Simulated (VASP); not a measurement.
The system is TaSe2.

```
CELL_PARAMETERS angstrom
3.50985 0.00000 0.00000
-1.75492 3.03962 0.00000
0.00000 0.00000 6.59960
ATOMIC_POSITIONS crystal
Ta 0.00000 0.00000 0.00000
Se 0.33333 0.66667 0.24661
Se 0.66667 0.33333 0.75339
```

The cell is a database's computed one.

Program: VASP 6.6.1. Alike in all runs: task band structure; potentials or basis VASP PAW PBE potentials, release 64 (Ta_pv, Se); cell as given; cutoff (eV) 520; smearing fermi-dirac 0.05 eV.

Problem. Order these runs on this cell by their pressure, lowest first.
A. level BLYP; spin off; k mesh 9 × 9 × 4
B. level RPBE; spin off; k mesh 9 × 9 × 4
C. level PBEsol; spin SOC, no magnetisation; k mesh 7 × 7 × 3

Solution. C (-2.3 GPa), B (3.6 GPa), A (6.7 GPa).

Caveats: the PAW data sets were made with another functional, which shifts forces and pressure a little; this functional lacks dispersion, which binds the layers, so the pressure and a relaxed spacing across them are unreliable.

Runs at the PBE level aren't shown here.

Wall times with 3 atoms in the input: BLYP band structure, 2.4 min; RPBE band structure, 2.6 min; PBEsol band structure with spin-orbit coupling, 13 min. They ran on one MPI rank of Intel Xeon Platinum 8259CL (Skylake/Cascade Lake). This isn't a like-for-like benchmark. The hosts were shared with other jobs, which can slow a run.
